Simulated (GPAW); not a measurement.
# SmS (Fm-3m) in GPAW: a series of runs

The runs below take SmS through single point, with r2SCAN, PBE.

All numbers are computed with GPAW 26.7.0; they aren't measurements. Logs are shortened: lines on timing, memory, paths and dates and some standing lists are left out, and cuts for length are marked. The log counts tension as positive stress, the text compression.

## Step 1: Starting point

Symmetry: Fm-3m, No. 225, cubic system. Conventional cell: a = 5.880 Å, b = 5.880 Å, c = 5.880 Å, α = 90.00°, β = 90.00°, γ = 90.00°. Around Sm (site symmetry m-3m) lie 6 S at 2.94 Å. S (site symmetry m-3m) is surrounded by 6 Sm at 2.94 Å.

## Step 2: Single point, r2SCAN, collinear spin, ferromagnetic start

Contents of run.py:

```python
from ase.dft.bandgap import bandgap
from ase.io import read, write
from ase.units import GPa
from gpaw import GPAW, PW

atoms = read('SmS.cif')
atoms.set_initial_magnetic_moments([6.0, 0.0])

calc = GPAW(mode=PW(600),
            xc='MGGA_X_R2SCAN+MGGA_C_R2SCAN',
            kpts={'size': (6, 6, 6), 'gamma': True},
            occupations={'name': 'fermi-dirac', 'width': 0.05},
            nbands=24,
            maxiter=120,
            txt='gpaw.txt')
atoms.calc = calc
energy = atoms.get_potential_energy()
forces = atoms.get_forces()
stress = atoms.get_stress()
calc.write('gs.gpw')
write('result.traj', atoms)
print(f'Energy: {energy:.6f} eV')
print('Forces (eV/A):')
print(forces.round(4))
print('Stress (GPa):', (stress / GPa).round(3))
print('Moments:', calc.get_magnetic_moments().round(3))
print('Fermi level:', round(calc.get_fermi_level(), 4), 'eV')
print(f'Gap: {bandgap(calc)[0]:.4f} eV, direct: {bandgap(calc, direct=True)[0]:.4f} eV')
```

Contents of SmS.cif:

```cif
data_SmS
_cell_length_a 4.15778787
_cell_length_b 4.15778787
_cell_length_c 4.15778787
_cell_angle_alpha 60.00000000
_cell_angle_beta 60.00000000
_cell_angle_gamma 60.00000000
_space_group_name_H-M_alt 'P1'
_space_group_name_Hall 'P 1'
_space_group_IT_number 1
loop_
_space_group_symop_operation_xyz
'x,y,z'
loop_
_atom_site_label
_atom_site_type_symbol
_atom_site_symmetry_multiplicity
_atom_site_Wyckoff_symbol
_atom_site_fract_x
_atom_site_fract_y
_atom_site_fract_z
_atom_site_occupancy
Sm1 Sm 1 a 0.5000000000 0.5000000000 0.5000000000 1
S1 S 1 a 0.0000000000 0.0000000000 0.0000000000 1
```

Potentials or basis: GPAW PAW data sets (gpaw-data 1.2.1), pw.

Command:

```console
> OMP_NUM_THREADS=1 python run.py
```

gpaw.txt:

```text
__  _  _
 | _ |_)|_||  |
 |__||  | ||/\| - 26.7.0

Input parameters:
  mode=PW(ecut=600.0),
  kpts=MonkhorstPack(size=(6, 6, 6), gamma=True),
  maxiter=120,
  nbands=24,
  occupations=Occupations(name='fermi-dirac', width=0.05),
  xc=XC(name='MGGA_X_R2SCAN+MGGA_C_R2SCAN')

Diagonalizing LCAO Hamiltonian
Converting LCAO to pw mode

                   Sm

       S

Atoms  # Å, Bohr magnetons
|   | symbol |        x |        y |        z |    initial magnetic moments |
|---|--------|----------|----------|----------|-----------------------------|
| 0 |     Sm | 4.157788 | 2.400500 | 1.697410 | ( 0.0000,  0.0000,  6.0000) |
| 1 |      S | 0.000000 | 0.000000 | 0.000000 | ( 0.0000,  0.0000,  0.0000) |

Unit cell  # Å
| periodic |        x |        y |        z |  lengths |    angles |
|----------|----------|----------|----------|----------|-----------|
|      yes | 4.157788 | 0.000000 | 0.000000 | 4.157788 | 60.000000 |
|      yes | 2.078894 | 3.600750 | 0.000000 | 4.157788 | 60.000000 |
|      yes | 2.078894 | 1.200250 | 3.394820 | 4.157788 | 60.000000 |

Number of symmetries: 48
Symmetry operations  # r_c * U_cc + t_c -> r_c
|    | kind |            matrix            |
|----|------|------------------------------|
|  0 |  σ   |  1, 0, 0,  1, 0,-1,  1,-1, 0 |
|  1 |  C2  |  1, 0, 0,  1,-1, 0,  1, 0,-1 |
|  2 |  E   |  1, 0, 0,  0, 1, 0,  0, 0, 1 |
|  3 |  σ   |  1, 0, 0,  0, 0, 1,  0, 1, 0 |
|  4 |  C4  |  1, 0,-1,  1, 0, 0,  1,-1, 0 |
|  5 |  S6  |  1, 0,-1,  1,-1, 0,  1, 0, 0 |
|  6 |  σ   |  1, 0,-1,  0, 1,-1,  0, 0,-1 |
|  7 |  C3  |  1, 0,-1,  0, 0,-1,  0, 1,-1 |
|  8 |  S6  |  1,-1, 0,  1, 0, 0,  1, 0,-1 |
|  9 |  C4  |  1,-1, 0,  1, 0,-1,  1, 0, 0 |
| 10 |  C3  |  1,-1, 0,  0,-1, 1,  0,-1, 0 |
| 11 |  σ   |  1,-1, 0,  0,-1, 0,  0,-1, 1 |
| 12 |  σ   |  0, 1, 0,  1, 0, 0,  0, 0, 1 |
| 13 |  C4  |  0, 1, 0,  0, 1,-1, -1, 1, 0 |
| 14 |  C3  |  0, 1, 0,  0, 0, 1,  1, 0, 0 |
| 15 |  S6  |  0, 1, 0, -1, 1, 0,  0, 1,-1 |
| 16 |  C2  |  0, 1,-1,  1, 0,-1,  0, 0,-1 |
| 17 |  σ   |  0, 1,-1,  0, 1, 0, -1, 1, 0 |
| 18 |  S4  |  0, 1,-1,  0, 0,-1,  1, 0,-1 |
| 19 |  C4  |  0, 1,-1, -1, 1, 0,  0, 1, 0 |
| 20 |  C3  |  0, 0, 1,  1, 0, 0,  0, 1, 0 |
| 21 |  σ   |  0, 0, 1,  0, 1, 0,  1, 0, 0 |
| 22 |  S6  |  0, 0, 1,  0,-1, 1, -1, 0, 1 |
| 23 |  C4  |  0, 0, 1, -1, 0, 1,  0,-1, 1 |
| 24 |  S4  |  0, 0,-1,  1, 0,-1,  0, 1,-1 |
| 25 |  C3  |  0, 0,-1,  0, 1,-1,  1, 0,-1 |
| 26 |  C2  |  0, 0,-1,  0,-1, 0, -1, 0, 0 |
| 27 |  S6  |  0, 0,-1, -1, 0, 0,  0,-1, 0 |
| 28 |  S4  |  0,-1, 1,  1,-1, 0,  0,-1, 0 |
| 29 |  C4  |  0,-1, 1,  0, 0, 1, -1, 0, 1 |
| 30 |  C2  |  0,-1, 1,  0,-1, 0,  1,-1, 0 |
| 31 |  σ   |  0,-1, 1, -1, 0, 1,  0, 0, 1 |
| 32 |  C3  |  0,-1, 0,  1,-1, 0,  0,-1, 1 |
| 33 |  S6  |  0,-1, 0,  0, 0,-1, -1, 0, 0 |
| 34 |  S4  |  0,-1, 0,  0,-1, 1,  1,-1, 0 |
| 35 |  C2  |  0,-1, 0, -1, 0, 0,  0, 0,-1 |
| 36 |  C2  | -1, 1, 0,  0, 1, 0,  0, 1,-1 |
| 37 |  S6  | -1, 1, 0,  0, 1,-1,  0, 1, 0 |
| 38 |  S4  | -1, 1, 0, -1, 0, 1, -1, 0, 0 |
| 39 |  C3  | -1, 1, 0, -1, 0, 0, -1, 0, 1 |
| 40 |  S6  | -1, 0, 1,  0, 0, 1,  0,-1, 1 |
| 41 |  C2  | -1, 0, 1,  0,-1, 1,  0, 0, 1 |
| 42 |  C3  | -1, 0, 1, -1, 1, 0, -1, 0, 0 |
| 43 |  S4  | -1, 0, 1, -1, 0, 0, -1, 1, 0 |
| 44 |  C2  | -1, 0, 0,  0, 0,-1,  0,-1, 0 |
| 45 |  i   | -1, 0, 0,  0,-1, 0,  0, 0,-1 |
| 46 |  σ   | -1, 0, 0, -1, 1, 0, -1, 0, 1 |
| 47 |  C2  | -1, 0, 0, -1, 0, 1, -1, 1, 0 |

BZ-sampling:
  Number of BZ points: 216
  Number of IBZ points: 16

  Monkhorst-Pack size: [6, 6, 6]
  Monkhorst-Pack shift: [0.08333333333333333, 0.08333333333333333, 0.08333333333333333]

K-points  # in reciprocal-cell coordinates
|     |                                coordinates |     weight |
|-----|--------------------------------------------|------------|
|   0 | (  0.00000000,   0.00000000,   0.00000000) | 0.00462963 |
|   1 | (  0.16666667,   0.16666667,   0.00000000) | 0.02777778 |
|   2 | (  0.16666667,   0.16666667,   0.16666667) | 0.03703704 |
|   3 | (  0.33333333,   0.16666667,   0.16666667) | 0.05555556 |
|   4 | (  0.33333333,   0.33333333,  -0.33333333) | 0.05555556 |
|   5 | (  0.33333333,   0.33333333,   0.00000000) | 0.02777778 |
|   6 | (  0.33333333,   0.33333333,   0.16666667) | 0.11111111 |
|   7 | (  0.33333333,   0.33333333,   0.33333333) | 0.03703704 |
|   8 | (  0.50000000,   0.33333333,  -0.33333333) | 0.11111111 |
|   9 | (  0.50000000,   0.33333333,  -0.16666667) | 0.05555556 |
| ... |                                            |            |
|  15 | (  0.50000000,   0.50000000,   0.50000000) | 0.01851852 |

Plane wave coefficients: 1714
Cutoff: 600.0 eV

Spin-components: 2 (collinear spins)
Bands:           24
Projectors:      13
Spin-degeneracy: 1
Datatype:        complex128

Parallelization:
  kpt:    1
  domain: 1
  band:   1

Density:
  Valence electrons: 22.0
  Components: 2
  Grid points: [24 24 24]
  Charge: 0.0  # |e|

Potential:
  Grid points: [24 24 24]

species:
  Sm:
    name:    Samarium
    Z:       62.0
    valence: 16
    core:    46
    charge:  0.0  # [|e|]
    compensation charges:
      type: gauss
      rc: 0.35  # [Å]
      lmax: 2
    cutoffs:
      filter: 1.17  # [Å]
      core: 1.94  # [Å]
    projectors
    | kind |    occ | energy [eV] | rcut [Å] |
    |------|--------|-------------|----------|
    |   5s |  2.000 |     -43.270 |    1.164 |
    |   6s |  2.000 |      -3.583 |    1.164 |
    |   5p |  6.000 |     -23.232 |    1.164 |
    |   6p |  0.000 |      -1.208 |    1.164 |
    |   5d |  0.000 |      -1.682 |    1.164 |
    |   4f |  6.000 |      -2.465 |    1.164 |
    |    d |        |      25.529 |    1.164 |
    |    f |        |      24.746 |    1.164 |

    Using partial waves for Sm as LCAO basis

  S:
    name:    Sulfur
    Z:       16.0
    valence: 6
    core:    10
    charge:  0.0  # [|e|]
    compensation charges:
      type: gauss
      rc: 0.24  # [Å]
      lmax: 2
    cutoffs:
      filter: 1.77  # [Å]
      core: 1.66  # [Å]
    projectors
    | kind |    occ | energy [eV] | rcut [Å] |
    |------|--------|-------------|----------|
    |   3s |  2.000 |     -17.254 |    0.974 |
    |   3p |  4.000 |      -7.008 |    0.979 |
    |    s |        |       9.957 |    0.974 |
    |    p |        |      20.203 |    0.979 |
    |    d |        |       0.000 |    0.900 |

    Using partial waves for S as LCAO basis

Reference energy: -294595.389615  # eV

eigensolver:
  PPCG
  Converge bands: occupied
  niter=2

density mixing:
  MSR1-Mixer
  Pratt-step length: 0.05
  Maximum mixing coefficient: 0.75
  Old densities: 10
  SVD Regularization: 0.005
  Good broyden scale: 1.0
  Trust region scale: 1.0
  Backstep threshold: 4.0
  History deletion threshold: 6.0
  Fourier metric: weight=20.0, sigma=0.015

occupation numbers:
  Fermi-Dirac:
    width: 0.0500  # eV

poisson solver:
  ecut: 4800.0  # eV

xc functional:
  name: MGGA_X_R2SCAN+MGGA_C_R2SCAN with 2 nearest neighbor stencil

convergence criteria:
- Maximum [total energy] change in last 3 cyles: 0.0005 eV / valence electron
- Maximum integral of absolute [dens]ity change: 0.0001 electrons / valence electron
- Maximum integral of absolute [eigenst]ate change: 4e-08 eV^2 / valence electron
maximum number of iterations: 120

SCF iterations
|iter     | |      energy | eigst |  dens |  magmom |
|---------|-|-------------|-------|-------|---------|
|iter:   1| |  -43.136827 | +0.31 |       |  +6.0093|
|iter:   2| |  -34.242244 | -0.78 | -0.56 |  +5.9285|
|iter:   3| |  -34.257058 | -1.77 | -1.19 |  +5.9279|
|iter:   4| |  -34.198147 | -1.82 | -1.23 |  +5.9267|
|iter:   5| |  -34.230173 | -2.78 | -1.31 |  +5.9244|
|iter:   6| |  -34.218585 | -2.71 | -1.40 |  +5.9238|
|iter:   7| |  -34.235303 | -2.68 | -1.74 |  +5.9432|
|iter:   8| |  -34.230974 | -4.04 | -1.80 |  +5.9702|
|iter:   9| |  -34.227236c| -3.57 | -1.95 |  +5.9939|
|iter:  10| |  -34.227479c| -4.70 | -2.40 |  +5.9912|
|iter:  11| |  -34.228169c| -4.64 | -2.56 |  +5.9782|
|iter:  12| |  -34.228534c| -5.02 | -3.00 |  +5.9725|
|iter:  13| |  -34.228614c| -6.09 | -3.67 |  +5.9708|
|iter:  14| |  -34.228674c| -6.52 | -3.92 |  +5.9702|
|iter:  15| |  -34.228702c| -7.17 | -4.46c|  +5.9702|
|iter:  16| |  -34.228721c| -7.69c| -4.61c|  +5.9704|

Converged in 16 steps
Energy contributions relative to reference atoms: (reference = -294595.389615)

Energy contributions:
  Kinetic:           4.952747
  Coulomb:          -3.958519
  Zero:             -0.439711
  External:          0.000000
  Xc:              -34.734179
  Entropy:          -0.098119
  Spinorbit:         0.000000
  ----------------------------
  Free energy:     -34.277780
  Extrapolated:    -34.228721

dipole moment: (-26.577795, -15.344697, -10.850339)  # |e|*Ang

Total magnetic moment: (0.000000, 0.000000, 5.970396)

Local magnetic moments
|        x |        y |         z |
|----------|----------|-----------|
| 0.000000 | 0.000000 |  5.583401 |  # Sm   0
| 0.000000 | 0.000000 | -0.074208 |  # S    1

Fermi level: 8.681
Eigenvalues  # (at kpt = [0.000, 0.000, 0.000])
| band index |      eig [eV] | occ [0-1] |      eig [eV] | occ [0-1] |
|------------|---------------|-----------|---------------|-----------|
|          0 |       -32.703 |     1.000 |       -29.530 |     1.000 |
|        ... |               |           |               |           |
|          2 |       -11.684 |     1.000 |        -9.391 |     1.000 |
|          3 |       -11.684 |     1.000 |        -9.391 |     1.000 |
|          4 |        -5.641 |     1.000 |        -5.635 |     1.000 |
|          5 |         5.582 |     1.000 |         5.739 |     1.000 |
|          6 |         5.582 |     1.000 |         5.739 |     1.000 |
|          7 |         5.582 |     1.000 |         5.739 |     1.000 |
[... 8 lines left out ...]
|         16 |         9.768 |     0.000 |        14.017 |     0.000 |
|         17 |         9.768 |     0.000 |        14.017 |     0.000 |
|        ... |               |           |               |           |
|         23 |        21.879 |     0.000 |        22.722 |     0.000 |

No gap
No difference between direct/indirect transitions

Forces  # eV/Ang
|       x |        y |       z |
|---------|----------|---------|
| 0.00000 |  0.00000 | 0.00000 |  # Sm   0
| 0.00000 | -0.00000 | 0.00000 |  # S    1

Stress tensor  # eV/Ang^3
|         x |         y |         z |
|-----------|-----------|-----------|
|  0.006850 | -0.000000 | -0.000000 |
|  0.000000 |  0.006850 | -0.000000 |
| -0.000000 | -0.000000 |  0.006850 |

# Writing to gs.gpw (mode='')
```

It took 1.9 min on 1 thread of Arm Neoverse V2, shared host; peak memory 0.98 GiB.

Results:

| Item | Value |
| --- | --- |
| Free energy | -34.2778 eV |
| Pressure | -1.1 GPa |
| Band gap on the k mesh | none (metal or under the smearing width) |
| Net moment | 5.97 μB per cell |
| Site moments | Sm +5.58; S -0.07 μB |

Caveat: the cutoff is short for stress and forces, so pressures can be off by a GPa or more; one-centre terms of the f shell are cut off; the magnetic or orbital state may not be the lowest; the PAW data sets were made with another functional, which shifts forces and pressure a little; spin-orbit coupling is left out, which moves the levels of the heavy elements; without U or exact exchange the f levels are misplaced, which can close gaps and shift moments and volumes.

## Step 3: Single point, PBE, collinear spin, ferromagnetic start

Contents of SmS.xyz:

```xyz
2
Lattice="0.0000000000 2.9400000000 2.9400000000 2.9400000000 0.0000000000 2.9400000000 2.9400000000 2.9400000000 0.0000000000" Properties=species:S:1:pos:R:3 pbc="T T T"
Sm     2.9400000000      2.9400000000      2.9400000000
S      0.0000000000      0.0000000000      0.0000000000
```

Potentials or basis: GPAW PAW data sets (gpaw-data 1.2.1), pw.

Command:

```console
> OMP_NUM_THREADS=1 gpaw run SmS.xyz -p 'mode=PW(800),xc=PBE,kpts={size:(8,8,8),gamma:True},occupations={name:fermi-dirac,width:0.05},nbands=24,convergence={density:1e-05,energy:1e-05},maxiter=150,txt=gpaw.txt' --properties efsMm -w gs.gpw --modify 'atoms.set_initial_magnetic_moments([5.0, 0.0])'
```

Run time: 41 s. Hardware: 1 thread of AMD EPYC 9R45 (Zen 5), shared host; peak memory 0.28 GiB.

The run converged. Its results:

```
Free energy            : -16.4648 eV
Pressure               : -1.5 GPa
Band gap on the k mesh : none (metal or under the smearing width)
Net moment             : 5.96 μB per cell
Site moments           : Sm +5.54; S -0.07 μB
```

Levels at points of the mesh, in eV from the Fermi level:
Spin up:
```csv
k point,band 13,band 14,band 15,band 16,band 17,band 18
"(0.00, 0.00, 0.00)",0.29,0.29,0.29,0.95,0.95,0.95
"(0.50, 0.50, 0.00)",-0.12,-0.09,0.14,0.14,3.08,3.61
"(0.50, 0.50, 0.50)",-0.11,-0.08,-0.04,3.11,3.28,3.70
```
Spin down:
```tsv
k point	band 4	band 5	band 6	band 7	band 8	band 9	band 10	band 11	band 12	band 13
(0.00, 0.00, 0.00)	-17.53	-13.57	-2.66	-2.66	-2.66	1.70	1.70	1.70	1.76	2.59
(0.50, 0.50, 0.00)	-17.69	-13.25	-3.68	-2.96	-2.96	-0.34	3.60	3.67	3.73	3.73
(0.50, 0.50, 0.50)	-17.57	-12.45	-5.23	-3.89	-3.89	2.69	3.46	3.46	3.73	3.73
```

Caveat: one-centre terms of the f shell are cut off; the magnetic or orbital state may not be the lowest; spin-orbit coupling is left out, which moves the levels of the heavy elements; without U or exact exchange the f levels are misplaced, which can close gaps and shift moments and volumes. The state reached can hang on the start; a lower one may exist.

## Step 4: Single point, r2SCAN, collinear spin, ferromagnetic start

run.py, as its differences from that of step 2:

```diff
@@ -1,3 +1,4 @@
 from ase.dft.bandgap import bandgap
-from ase.io import read, write
+from ase.io import write
+from ase.spacegroup import crystal
 from ase.units import GPa
@@ -5,6 +6,13 @@
 
-atoms = read('SmS.cif')
+# Sm 4b
+# S 4a
+atoms = crystal(['Sm', 'S'],
+                basis=[[0.5, 0.0, 0.0],
+                       [0.0, 0.0, 0.0]],
+                spacegroup=225, setting=1,  # Fm-3m
+                cellpar=[5.88, 5.88, 5.88, 90.0, 90.0, 90.0],
+                primitive_cell=True)
 atoms.set_initial_magnetic_moments([6.0, 0.0])
 
-calc = GPAW(mode=PW(600),
+calc = GPAW(mode=PW(550),
             xc='MGGA_X_R2SCAN+MGGA_C_R2SCAN',
```

Command:

```console
> OMP_NUM_THREADS=1 python run.py
```

It took 1.8 min on 1 thread of Arm Neoverse V2, shared host; peak memory 0.98 GiB.

The run converged, but some of its settings lie outside the range that counts as converged, so its numbers aren't taken as properties of the crystal.

What came out:

| Property | Result |
| --- | --- |
| Free energy | -34.2742 eV |
| Pressure | -1.1 GPa |
| Band gap on the k mesh | none (metal or under the smearing width) |
| Net moment | 5.97 μB per cell |
| Site moments | Sm +5.58; S -0.07 μB |

Caveat: the cutoff is short for stress and forces, so pressures can be off by a GPa or more; one-centre terms of the f shell are cut off; the magnetic or orbital state may not be the lowest; the PAW data sets were made with another functional, which shifts forces and pressure a little; spin-orbit coupling is left out, which moves the levels of the heavy elements; without U or exact exchange the f levels are misplaced, which can close gaps and shift moments and volumes.
